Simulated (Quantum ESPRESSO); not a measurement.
## Bi2Pd (Froodite) under changes of volume

One of the cells (24.947 Å³/atom); the others are scaled copies at fixed shape and fractional positions:

```
CELL_PARAMETERS angstrom
6.37000 -2.12500 0.00000
6.37000 2.12500 0.00000
-1.23385 0.00000 5.52900
ATOMIC_POSITIONS crystal
Bi 0.42400 0.42400 0.20400
Bi 0.57600 0.57600 0.79600
Bi 0.84400 0.84400 0.67900
Bi 0.15600 0.15600 0.32100
Pd 0.77400 0.77400 0.18000
Pd 0.22600 0.22600 0.82000
```

```yaml
Program: Quantum ESPRESSO 7.5
Functional: PBE
Potentials_or_basis: SSSP 1.3 efficiency PBE
Cutoff: 816 eV
Density_cutoff: 5987 eV
k_mesh: 4 × 4 × 3
Occupations: fermi-dirac, width 0.05 eV
Spin: no spin polarisation
```

```tsv
volume (Å³/atom)	energy over the lowest point (meV/atom)	pressure (GPa)	largest force (eV/Å)
23.450	82.97	10.8	0.749
23.949	52.88	8.3	0.586
24.448	30.29	6.0	0.535
24.947	?	?	?
25.446	4.57	2.1	0.473
25.945	0.00	0.5	0.445
26.444	0.20	-0.9	0.418
```

**Question.** What does the run at 24.947 Å³/atom give?

**Answer.** Energy over the lowest point 14.44 meV/atom; pressure 3.9 GPa; largest force 0.503 eV/Å.

Worked out: A Birch-Murnaghan fit of order 3 (a polynomial in V^(-2/3)) to the other rows has its minimum at 26.17 Å³/atom with B0 = V·E''(V) = 76 GPa and B' = 5.0 at fixed shape and positions, which overstates the stiffness. It gives 14.44 meV/atom at 24.947 Å³/atom, against the run's 14.44, and -dE/dV = 4.1 GPa, against 3.9.

Energies are extrapolated to zero smearing.

Caveats: all runs use coarse meshes.

Run times: 7 timed runs behind this (PBE single point; inputs of 6 atoms) took 2.3 to 2.6 min of wall time each (median 2.5 min), on 2 MPI ranks of Arm Neoverse V1. Launch command: `OMP_NUM_THREADS=1 mpirun -n 2 pw.x -nk 2 -in pw.in > pw.out`. The hosts were shared with other jobs.
